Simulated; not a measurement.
PbSb: strain energy, fitted

PbSb, Fm-3m, a = 6.383 Å. The structure is a Materials Project entry; whether it is the stable form wasn't checked. The program: PBE, PAW, 420 eV, Γ-centred 10×10×8 mesh on 4 atoms, Gaussian smearing 0.10 eV; no spin polarisation. Series: biaxial strain in the a-b plane, c and atoms relaxed; x is the strain in per cent. The axes a, b, c are those of the computed cell (4.513, 4.513, 6.383 Å), along [1 1 0], [-1 1 0], [0 0 1] of the cell named above. y is the free energy over the unstrained cell, V0 = 32.504 Å³/atom.

```
x (%) y (meV/atom)
 -6.0             ?
 -4.0         40.63
 -2.0          9.28
  0.0          0.00
  2.0          9.19
  4.0         32.64
```

Question: Fit y = c2 x² + c3 x³ to the other rows, turn c2 into a modulus, and predict the missing energy.

Answer: Least squares on the rows shown. y = 2.2908 x² − 0.061548 x³. In eV per unit strain² c2 is 22.91; M is the biaxial modulus (E = M V0 ε²): 22.91 × 160.2 / (32.504) = 113 GPa. The unstrained cell keeps some stress along the strain, worth a slope of 0.38 meV/atom per %, which the form leaves out. At x = -6.0 the fit asked for gives 95.76 meV/atom. The run gave 96.97 meV/atom, so the fit is 1.21 meV/atom too low, 1.2 % of the span of the series, against an rms of 0.32 meV/atom on the fitted rows. The row lies outside the fitted range. With a term in x⁴ added, a fit to the same known rows predicts 94.58 meV/atom, further off still.

Spin–orbit coupling is left out, which can shift energies with elements as heavy as these.

Wall times with 4 atoms in the input, where recorded: PBE single point, 33 s; PBE cell relaxation (5 runs), 74 s to 1.7 min each. They ran on one thread (processor not recorded). This isn't a like-for-like benchmark. The program was a development build.
